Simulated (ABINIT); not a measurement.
NbC (Niobocarbide) in ABINIT: the effect of potentials

The system is NbC (Niobocarbide).

```
CELL_PARAMETERS angstrom
0.00000 2.23455 2.23455
2.23455 0.00000 2.23455
2.23455 2.23455 0.00000
ATOMIC_POSITIONS crystal
Nb 0.00000 0.00000 0.00000
C 0.50000 0.50000 0.50000
```

Alike in all runs:

| Quantity | Value |
| --- | --- |
| Program | ABINIT 10.8.3 (patched build) |
| Task | band structure |
| Functional | r2SCAN |
| k mesh | 10 × 10 × 10 |
| Occupations | fermi-dirac, width 0.05 eV |
| Spin | no spin polarisation |

```tsv
potentials	cutoff	pressure (GPa)
Unnamed-code PAW PBE default generated set, frozen core	490 eV	2.4
JTH PAW PBE v2.0	626 eV	?
unnamed-code NC r2SCAN	1442 eV	2.6
SG15 NC PBE v1.2	1333 eV	2.2
PseudoDojo NC SR PBE v0.4.1 standard	1333 eV	1.2
```

Task: What does the run with potentials JTH PAW PBE v2.0 give?

Result: Pressure 3.5 GPa.

Caveats: the PAW data sets were made with another functional, which shifts forces and pressure a little (some runs); the potentials were made for another functional, which shifts forces and pressure (some runs); the atomic spheres overlap (some runs); a meta-GGA on potentials with a model core is unreliable (some runs).

Cost: 5 timed runs behind this (r2SCAN band structure; inputs of 2 atoms) needed 52 s to 7.6 min of wall time each (median 2.4 min), on 4 MPI ranks of Intel Xeon Platinum 8259CL (Skylake/Cascade Lake). Launch command: `mpirun --bind-to none -np 4 abinit run.abi > log 2>&1`. The hosts were shared with other jobs.
